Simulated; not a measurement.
Al:

```xyz
1
Lattice="0.0000 2.0248 2.0248 2.0248 0.0000 2.0248 2.0248 2.0248 0.0000" Properties=species:S:1:pos:R:3 pbc="T T T"
Al    0.0000    0.0000    0.0000
```

Base run:

```yaml
Program: an electronic-structure code
Functional: PBEsol
Potentials_or_basis: all-electron LAPW, scalar-relativistic
Cutoff: 130 eV
Density_cutoff: 522 eV
Basis_error_allowed: 0.001 eV/atom
k_mesh: 11 × 11 × 11
Occupations: fermi-dirac, width 0.05 eV
Spin: no spin polarisation
```

Its results: pressure -1.9 GPa.

Problem. After a change of settings the same cell gave: pressure -3.2 GPa. Which change was it?
A. functional from PBEsol to PBE; occupations from fermi-dirac, width 0.05 eV to gaussian, width 0.025 eV
B. functional from PBEsol to RPBE; occupations from fermi-dirac, width 0.05 eV to gaussian, width 0.02 eV
C. functional from PBEsol to r2SCAN

Solution. C.

Not every run made on this cell is shown here.

Run times: 10 timed runs behind this took 1.1 to 3 s of wall time each (median 1.5 s), on one thread of Arm Neoverse V1 or Arm Neoverse V2. The hosts were shared, so the times are rough. The program was a development build.
